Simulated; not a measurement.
The cell is Ca₃AsBr₃ (Pm-3m) from a database structure; cell and atoms were relaxed with r2SCAN. The symmetry is Pm-3m (No. 221, cubic); conventional cell a = 5.922 Å, 29.66 Å³ an atom. Around Ca lie 2 As at 2.96 Å and 4 Br at 2.96 Å; around As lie 6 Ca at 2.96 Å; around Br lie 4 Ca at 2.96 Å.

```yaml
crystal:
  lattice:
    - [5.92159, 0.00000, 0.00000]
    - [0.00000, 5.92159, 0.00000]
    - [0.00000, 0.00000, 5.92159]
  atoms:
    - { symbol: Ca, position: [0.50000, 0.00000, 0.00000] }
    - { symbol: Ca, position: [0.00000, 0.50000, 0.00000] }
    - { symbol: Ca, position: [0.00000, 0.00000, 0.50000] }
    - { symbol: As, position: [0.00000, 0.00000, 0.00000] }
    - { symbol: Br, position: [0.00000, 0.50000, 0.50000] }
    - { symbol: Br, position: [0.50000, 0.00000, 0.50000] }
    - { symbol: Br, position: [0.50000, 0.50000, 0.00000] }
```

4 runs of the program on this cell differ in the functional (and in the settings that go with it). Levels are in eV from each run's valence top; v1 is the last filled band, c1 the first empty one.

Run A, mean stress +0.4 GPa (compression positive):

| point | v2 | v1 | c1 | c2 |
| --- | --- | --- | --- | --- |
| Γ | 0.00 | 0.00 | 2.53 | 2.53 |
| X | -0.46 | -0.46 | 2.85 | 4.03 |
| M | -1.21 | -0.91 | 4.76 | 4.85 |

Run B, mean stress 0.0 GPa (compression positive):

| point | v2 | v1 | c1 | c2 |
| --- | --- | --- | --- | --- |
| Γ | 0.00 | 0.00 | 2.01 | 2.01 |
| X | -0.44 | -0.44 | 2.31 | 3.34 |
| M | -1.15 | -0.86 | 4.02 | 4.14 |

Run C, mean stress +0.6 GPa (compression positive):

| point | v2 | v1 | c1 | c2 |
| --- | --- | --- | --- | --- |
| Γ | 0.00 | 0.00 | 1.64 | 1.64 |
| X | -0.45 | -0.45 | 1.92 | 2.94 |
| M | -1.16 | -0.89 | 3.59 | 3.69 |

Run D, mean stress +0.3 GPa (compression positive):

| point | v2 | v1 | c1 | c2 |
| --- | --- | --- | --- | --- |
| Γ | 0.00 | 0.00 | 3.20 | 3.20 |
| X | -0.48 | -0.48 | 3.53 | 4.73 |
| M | -1.26 | -0.96 | 5.47 | 5.56 |

Q: Match the runs to PBE, r2SCAN, HSE06, PBE0.

A: A is HSE06, B is r2SCAN, C is PBE, D is PBE0. In order of the gap: PBE 1.64, r2SCAN 2.01, HSE06 2.53, PBE0 3.20 eV. The stress vanishes for r2SCAN, which relaxed the cell.

Calculated for a static, non-magnetic cell.

Spin-orbit coupling is left out.

The program warns that its thresholds are loose for a hybrid's stress.

The meshes of the hybrids are coarse, so their gaps aren't converged to the digits shown.

Wall-clock times with 7 atoms in the input: PBE band structure, 2.5 s; r2SCAN single point, 2.6 s; PBE relaxation, 4.6 s; r2SCAN relaxation, 7.6 s; HSE06 single point, 53 s; PBE0 single point, 55 s. They ran on 4 threads of Intel Xeon 6975P-C (Granite Rapids). Launch command: `dft run input.yaml --threads 4 --pin off --max-ram 5529MiB --backend cpu --events-out ev --progress --plain --runs-dir out`. This isn't a like-for-like benchmark. The hosts were shared, and the program was a development build.
